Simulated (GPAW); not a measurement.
Runs of GPAW 26.7.0 on MgO. Symmetry: Fm-3m, No. 225, cubic system. The conventional cell has a = 4.194 Å, b = 4.194 Å, c = 4.194 Å, α = 90.00°, β = 90.00°, γ = 90.00°. Mg (site symmetry m-3m) is surrounded by 6 O at 2.10 Å. O (site symmetry m-3m) has 6 Mg at 2.10 Å as nearest neighbours. The cell is a database's computed one.

| task | level | potentials or basis | cell | k mesh | band path | band points | eigensolver | optimizer | fmax | gap on the mesh (eV) | pressure (GPa) | relaxed volume (Å³/atom) |
| --- | --- | --- | --- | --- | --- | --- | --- | --- | --- | --- | --- | --- |
| band structure | r2SCAN | GPAW PAW data sets (gpaw-data 1.2.1), pw | as given | 9 × 9 × 9 | GXWKGLUWLK,UX | 100 | - | - | - | 5.80 | 2.0 | - |
| relaxation of cell and atoms | BLYP | PAW data sets generated in the run's folder for this functional, pw | relaxed | 11 × 11 × 11 | - | - | davidson | LBFGS | 0.01 eV/Å | 4.66 | 0.0 | 9.72 |
| relaxation of cell and atoms | PBEsol+D3(BJ) | PAW data sets generated in the run's folder for this functional, pw | relaxed | 11 × 11 × 11 | - | - | - | BFGS | 0.02 eV/Å | 4.86 | 0.0 | (b) |
| relaxation of cell and atoms | revPBE+D4 | the program's PAW data sets (release 1.2.1) made for this functional, pw | relaxed | 11 × 11 × 11 | - | - | - | FIRE | 0.02 eV/Å | 4.73 | -0.3 | 9.46 |
| relaxation of cell and atoms | PBE+D3(BJ) | GPAW PAW data sets (gpaw-data 1.2.1), pw | relaxed | 11 × 11 × 11 | - | - | - | LBFGS | 0.02 eV/Å | (a) | 0.0 | 9.31 |

Alike in all rows: no spin polarisation; cutoff (eV) 800; smearing fermi-dirac 0.05 eV.

Q: Fill in the values left out.

A: (a) 4.80; (b) 9.15.

Caveats: the real-space grid changes only in steps as the cell moves (some runs); an odd mesh through Γ misses points on the zone boundary, where band edges often lie (some runs); the PAW data sets were made with another functional, which shifts forces and pressure a little (some runs).

Not every run made on this cell is shown here.

Wall times with 2 atoms in the input: PBE+D3(BJ) cell relaxation, 18 s; BLYP cell relaxation, 22 s; PBEsol+D3(BJ) cell relaxation, 38 s; r2SCAN band structure, 60 s; revPBE+D4 cell relaxation, 2.7 min. They ran on one thread of various Arm Neoverse and Intel Xeon processors. This isn't a like-for-like benchmark. The hosts were shared with other jobs, which can slow a run.
